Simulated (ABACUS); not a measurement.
## GeI2 under changes of volume

One of the cells (33.433 Å³/atom); the others are scaled copies at fixed shape and fractional positions:

```
I Ge
1.0
     4.13000    0.00000    0.00000
    -2.06500    3.57668    0.00000
     0.00000    0.00000    6.79000
I Ge
2 1
Cartesian
  2.0650 1.1922 5.0925
  0.0000 2.3845 1.6975
  0.0000 0.0000 0.0000
```

| Quantity | Value |
| --- | --- |
| Program | ABACUS 3.10.1 |
| Functional | PBE |
| Potentials or basis | PseudoDojo NC SR 0.4.1 PBE standard |
| Cutoff | 1075 eV |
| Density cutoff | 4299 eV |
| Basis | plane waves |
| k mesh | 8 × 8 × 4 |
| Occupations | fermi-dirac, width 0.05 eV |
| Spin | no spin polarisation |

```csv
volume (Å³/atom),energy over the lowest point (meV/atom),pressure (GPa),gap on the mesh (eV),largest force (eV/Å)
31.427,105.63,7.1,1.81,0.856
32.096,78.31,6.0,1.84,0.722
32.765,55.39,5.0,1.87,0.594
33.433,36.45,4.1,1.90,0.473
34.102,?,?,?,?
34.771,9.08,2.5,1.94,0.254
35.439,0.00,1.8,1.96,0.155
```

Task: What does the run at 34.102 Å³/atom give?

Result: Energy over the lowest point 21.13 meV/atom; pressure 3.3 GPa; gap on the mesh 1.92 eV; largest force 0.360 eV/Å.

Worked out: A Birch-Murnaghan fit of order 3 (a polynomial in V^(-2/3)) to the other rows has no minimum within the range. It gives 21.13 meV/atom at 34.102 Å³/atom, against the run's 21.13, and -dE/dV = 3.3 GPa, against 3.3. A straight line through the other rows of the gap, of slope 1.24 eV per unit of ln V, gives 1.92 eV, against the run's 1.92.

Energies are extrapolated to zero smearing.

Caveats: spin-orbit coupling is left out, which moves the levels of the heavy elements; the cell's inner coordinates are idealised or old, which leaves forces on the atoms; this functional lacks dispersion, which binds the layers, so the pressure and a relaxed spacing across them are unreliable.

A mesh can miss the band edges.

Run times: 7 timed runs behind this (PBE equation of state; inputs of 3 atoms) needed 25 to 29 s of wall time each (median 29 s), on 4 MPI ranks of Intel Xeon Platinum 8259CL (Skylake/Cascade Lake). Launch command: `OMP_NUM_THREADS=1 mpirun -np 4 abacus > log`. The hosts were shared, so the times are rough.
